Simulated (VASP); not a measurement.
Crystal: MgTe.

```
CELL_PARAMETERS angstrom
4.52000 0.00000 0.00000
-2.26000 3.91443 0.00000
0.00000 0.00000 7.33000
ATOMIC_POSITIONS crystal
Te 0.66667 0.33333 0.88500
Te 0.33333 0.66667 0.38500
Mg 0.66667 0.33333 0.50000
Mg 0.33333 0.66667 0.00000
```

| Item | Value |
| --- | --- |
| Program | VASP 6.6.1 |
| Task | relaxation of cell and atoms |
| Functional | BLYP |
| Dispersion | D3 |
| Potentials or basis | VASP PAW PBE potentials, release 64 (Te, Mg) |
| Cutoff | 600 eV |
| k mesh | 7 × 7 × 4 |
| Occupations | fermi-dirac, width 0.05 eV |
| Spin | no spin polarisation |

At the start: pressure 0.9 GPa; volume 32.42 Å³/atom.

Problem. Where does the relaxation end?

Solution. Over 8 steps the energy falls by 5.1 meV/atom and the volume is 33.06 Å³/atom (+2.0 %); space group P6_3mc (No. 186, to 0.05 Å).

Step by step:
```
step  energy change (eV)  largest force (eV/Å)  pressure (GPa)  volume (Å³)
   1              0.0000                0.2287            0.87       129.69
   2             -0.0165                0.0596           -0.19       133.03
   3             -0.0166                0.0736           -0.11       132.74
   4             -0.0178                0.0484           -0.02       132.44
   5             -0.0186                0.0003            0.14       131.90
   6             -0.0193                0.0011            0.11       131.98
   7             -0.0204                0.0038            0.05       132.17
   8             -0.0205                0.0053            0.03       132.25
```

Final structure:
```
Te Mg
1.0
     4.54404    0.00000    0.00000
    -2.27202    3.93525    0.00000
     0.00000    0.00000    7.39574
Te Mg
2 2
Direct
  0.66667 0.33333 0.88065
  0.33333 0.66667 0.38065
  0.66667 0.33333 0.50435
  0.33333 0.66667 0.00435
```

Caveat: the PAW data sets were made with another functional, which shifts forces and pressure a little.

Cost: the BLYP+D3 cell relaxation behind this (4 atoms in its input) took 5.3 min of wall time on one MPI rank of AMD EPYC 9R45 (Zen 5). Launch command: `mpirun -np 1 vasp_std > vasp.out`. The host was shared, so the time is rough.
